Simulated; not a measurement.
## Ge under changes of volume

One of the cells (19.607 Å³/atom); the others are scaled copies at fixed shape and fractional positions:

```
CELL_PARAMETERS angstrom
1.39715 -2.60052 0.00000
1.39715 2.60052 0.00000
0.00000 0.00000 2.69823
ATOMIC_POSITIONS crystal
Ge 0.50000 0.50000 0.00000
```

This isn't the form of Ge at room conditions, which is diamond.

| Property | Result |
| --- | --- |
| Program | unnamed code |
| Functional | r2SCAN |
| Potentials or basis | all-electron LAPW, scalar-relativistic |
| Cutoff | 247 eV (chosen from the basis error) |
| Basis error allowed | 0.001 eV/atom |
| k mesh | 11 × 11 × 10 |
| Occupations | fermi-dirac, width 0.05 eV |
| Spin | no spin polarisation |

```csv
volume (Å³/atom),energy over the lowest point (meV/atom),pressure (GPa)
18.431,?,?
18.823,0.00,-0.4
19.215,2.57,-1.8
19.607,8.45,-3.1
19.999,17.38,-4.2
20.391,29.05,-5.3
20.783,43.12,-6.2
```

Question: What does the run at 18.431 Å³/atom give?

Answer: Energy over the lowest point 1.06 meV/atom; pressure 1.2 GPa.

Worked out: A Birch-Murnaghan fit of order 3 (a polynomial in V^(-2/3)) to the other rows has its minimum at 18.74 Å³/atom, just outside them, with B0 = V·E''(V) = 74 GPa and B' = 4.1 at fixed shape and positions, which overstates the stiffness. It gives 1.19 meV/atom at 18.431 Å³/atom, against the run's 1.06, and -dE/dV = 1.3 GPa, against 1.2.

Energies are extrapolated to zero smearing.

Time and hardware: 6 timed runs behind this (r2SCAN single point) took 14 to 16 s of wall time each (median 16 s), on one thread of Arm Neoverse V2. Launch command: `dft run input.yaml --threads 1 --pin off --max-ram 3072MiB --backend cpu --events-out ev --progress --plain --runs-dir out`. The hosts were shared, so the times are rough. The program was a development build.
